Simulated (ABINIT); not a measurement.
Input of an ABINIT 10.8.3 (patched build) run:

Contents of run.abi:

```
ndtset 2

pp_dirpath "./"
pseudos "Hg.LDA_PW-JTH.xml, S.LDA_PW-JTH.xml"

acell 7.8192648251 7.8192648251 7.8192648251
rprim
     0.0000000000     0.7071067812     0.7071067812
     0.7071067812     0.0000000000     0.7071067812
     0.7071067812     0.7071067812     0.0000000000
ntypat 2
znucl 80 16
natom 2
typat 1 2
xcart
     0.0000000000     0.0000000000     0.0000000000
     4.3887750000     4.3887750000     4.3887750000 Angstrom

ecut 20.0
pawecutdg 40.0

ixc 7

occopt 3
tsmear 0.05 eV

nstep 100

iomode 3
prtwf 0
prteig 0
prtebands 0
prtden1 1

kptopt1 1
ngkpt1 8 8 8
nshiftk1 1
shiftk1 0.0 0.0 0.0
nband1 13
tolvrs1 1.0e-9

iscf2 -2
getden2 1
nband2 17
nbdbuf2 2
tolwfr2 1.0e-12
kptopt2 -9
ndivsm2 8
prteig2 1
kptbounds2
     0.0000000000     0.0000000000     0.0000000000
     0.5000000000     0.0000000000     0.5000000000
     0.5000000000     0.2500000000     0.7500000000
     0.3750000000     0.3750000000     0.7500000000
     0.0000000000     0.0000000000     0.0000000000
     0.5000000000     0.5000000000     0.5000000000
     0.6250000000     0.2500000000     0.6250000000
     0.5000000000     0.2500000000     0.7500000000
     0.5000000000     0.5000000000     0.5000000000
     0.3750000000     0.3750000000     0.7500000000
```

Potentials or basis: JTH PAW LDA v2.0.

Launch:

```sh
$ abinit run.abi > log 2>&1
```

What does it give for the pressure?

-1.2 GPa.

What does it give for the band gap on the k mesh?

None (metal or under the smearing width).

Levels at the corners of the path, in eV from the Fermi level:
```csv
point,band 7,band 8,band 9,band 10,band 11,band 12
Γ,-0.73,-0.06,-0.06,-0.06,5.79,5.79
X,-5.01,-2.43,-2.43,3.03,3.13,8.19
W,-5.31,-2.95,-2.44,3.66,5.06,6.49
K,-5.26,-3.01,-1.98,3.13,4.47,7.81
Γ,-0.73,-0.06,-0.06,-0.06,5.79,5.79
L,-5.69,-1.05,-1.05,1.35,6.53,6.53
U,-5.26,-3.01,-1.98,3.13,4.47,7.81
W,-5.31,-2.95,-2.44,3.66,5.06,6.49
L,-5.69,-1.05,-1.05,1.35,6.53,6.53
K,-5.26,-3.01,-1.98,3.13,4.47,7.81
```

Caveat: spin-orbit coupling is left out, which moves the levels of the heavy elements.

Timing: the LDA band structure behind this (2 atoms in its input) needed 2.2 min of wall time on one thread of Arm Neoverse V1. The host was shared with other jobs.
